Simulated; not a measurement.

Input and command of a plane-wave DFT calculation:

```yaml
crystal:
  lattice:
    - [2.28294876, 1.31806108, 4.72547007]
    - [-2.28294876, 1.31806108, 4.72547007]
    - [0.0, -2.63612217, 4.72547007]
  atoms:
    - { symbol: Ga, position: [0.5, 0.5, 0.5] }
    - { symbol: Ga, position: [0.0, 0.0, 0.0] }
    - { symbol: B, position: [0.75, 0.75, 0.75] }
    - { symbol: B, position: [0.25, 0.25, 0.25] }
    - { symbol: O, position: [0.05201, 0.75, 0.44799] }
    - { symbol: O, position: [0.44799, 0.05201, 0.75] }
    - { symbol: O, position: [0.75, 0.44799, 0.05201] }
    - { symbol: O, position: [0.94799, 0.25, 0.55201] }
    - { symbol: O, position: [0.55201, 0.94799, 0.25] }
    - { symbol: O, position: [0.25, 0.55201, 0.94799] }
basis:
  ecutwfc: 420
kpoints:
  mp_grid: { grid: [6, 6, 6] }
hamiltonian:
  xc: pbe
scf:
  occupations: { method: gaussian, width: 0.1 }
  lower_state_search: "off"
output:
  forces: true
  stress: true
  eigenvalues: true
relax:
  adjacent_minimum: "off"
  f_tol: 0.04
  max_steps: 70
  cell: { stress_tol: 0.4 }
```

```bash
dft run input.yaml --threads 1 --pin off --max-ram 2560MiB --backend cpu --events-out ev --progress --plain --runs-dir out
```

Processor: AMD EPYC 7R43 64-Core Processor (Zen 3), 1 thread, on a host shared with other jobs.

How long does it run, and how much memory does it take?

About 93 s, peak memory 0.5 GiB. It solves 44 bands at 32 k points (after reduction by symmetry) with about 1751 plane waves (on the last cell), in 41 SCF iterations over 8 ionic steps.
